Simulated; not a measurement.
BaSO4:

```
CELL_PARAMETERS angstrom
0.00000 3.69878 3.69878
3.69878 0.00000 3.69878
3.69878 3.69878 0.00000
ATOMIC_POSITIONS crystal
Ba 0.50000 0.50000 0.50000
S 0.00000 0.00000 0.00000
O 0.88361 0.88361 0.88361
O 0.34916 0.88361 0.88361
O 0.88361 0.88361 0.34916
O 0.88361 0.34916 0.88361
```

The cell comes from a database or a generator and needn't be the stable form of this composition.

- Program: an electronic-structure code
- Task: relaxation of cell and atoms
- Functional: RPBE
- Potentials or basis: built-in PAW
- Cutoff: 420 eV (not typed: the program's choice for these potentials)
- k mesh: 6 × 6 × 6
- Occupations: fermi-dirac, width 0.05 eV
- Spin: no spin polarisation

At the start: volume 16.87 Å³/atom.

Problem. How do energy, volume and symmetry change on relaxing?

Solution. It ends after 8 steps and the volume is 17.89 Å³/atom (+6.1 %); space group F-43m (No. 216, to 0.05 Å).

Step by step:
| step | energy change (eV) | largest force (eV/Å) | volume (Å³) |
| --- | --- | --- | --- |
| 1 | 0.0000 | 0.3566 | 101.21 |
| 2 | 0.0229 | 0.5906 | 111.58 |
| 3 | -0.0266 | 0.3187 | 106.69 |
| 4 | -0.0303 | 0.0645 | 106.65 |
| 5 | -0.0306 | 0.0009 | 106.60 |
| 6 | -0.0485 | 0.0027 | 106.60 |
| 7 | -0.0474 | 0.0002 | 107.36 |
| 8 | -0.0494 | 0.0009 | 107.36 |

Final structure:
```
Ba S O
1.0
     0.00000    3.77233    3.77233
     3.77233    0.00000    3.77233
     3.77233    3.77233    0.00000
Ba S O
1 1 4
Cartesian
  3.7723 3.7723 3.7723
  0.0000 0.0000 0.0000
  6.6773 6.6773 6.6773
  6.6773 4.6396 4.6396
  4.6396 4.6396 6.6773
  4.6396 6.6773 4.6396
```

Caveat: the plane-wave basis is chosen anew once the cell has moved, so the energies of steps on either side of that aren't comparable; the pressure holds a Pulay correction of +0.4 GPa for the finite cutoff; the PAW data sets come from PBE, with cores solved anew for the run's functional, which leaves a small shift of forces and pressure.

Cost: the RPBE cell relaxation behind this (6 atoms in its input) took 39 s of wall time on 2 threads of Arm Neoverse N1, with a peak memory of 0.37 GiB. The command was `dft run input.yaml --threads 2 --pin off --max-ram 5632MiB --backend cpu --events-out ev --progress --plain --runs-dir out`. The host was shared with other jobs. The program was a development build.
